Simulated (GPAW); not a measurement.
Runs of GPAW 26.7.0 on InRh. It takes space group Pm-3m (No. 221, cubic). Conventional cell: a = 3.196 Å, b = 3.196 Å, c = 3.196 Å, α = 90.00°, β = 90.00°, γ = 90.00°. Around In (site symmetry m-3m) lie 8 Rh at 2.77 Å. Rh (site symmetry m-3m) has 8 In at 2.77 Å as nearest neighbours. 

| task | level | potentials or basis | cell | band path | band points | gap on the mesh (eV) | pressure (GPa) | V0 of scaled cells (Å³/atom) | B0 (GPa) |
| --- | --- | --- | --- | --- | --- | --- | --- | --- | --- |
| single point | PBEsol | PAW data sets generated in the run's folder for this functional, pw | atoms moved at random, drawn with an rms of 0.05 Å | - | - | none | -0.1 | - | - |
| equation of state | PBEsol | PAW data sets generated in the run's folder for this functional, pw | as given | - | - | - | - | 16.28 | (b) |
| single point | PBEsol | PAW data sets generated in the run's folder for this functional, pw | as given | - | - | none | -0.4 | - | - |
| equation of state | LDA | the program's PAW data sets (release 1.2.1) made for this functional, pw | as given | - | - | - | - | 15.85 | (a) |
| band structure | LDA | the program's PAW data sets (release 1.2.1) made for this functional, pw | as given | GXMGRX,MR | 100 | - | -5.2 | - | - |

Alike in all rows: no spin polarisation; k mesh 8 × 8 × 8; cutoff (eV) 600; smearing fermi-dirac 0.05 eV.

Estimate the missing entries.

(a) 187; (b) 172.

Caveats: spin-orbit coupling is left out, which moves the levels of the heavy elements (some runs).

A k mesh can miss the band edges, and the runs leave out spin-orbit coupling on In, Rh.

A gap of «none» marks a metal or a gap under the smearing width.

Wall-clock times with 2 atoms in the input: LDA band structure, 39 s; PBEsol single point (2 runs), 16 to 90 s each; LDA equation of state, 92 s; PBEsol equation of state, 98 s. They ran on one thread of Arm Neoverse V2. This isn't a like-for-like benchmark. The hosts were shared with other jobs.
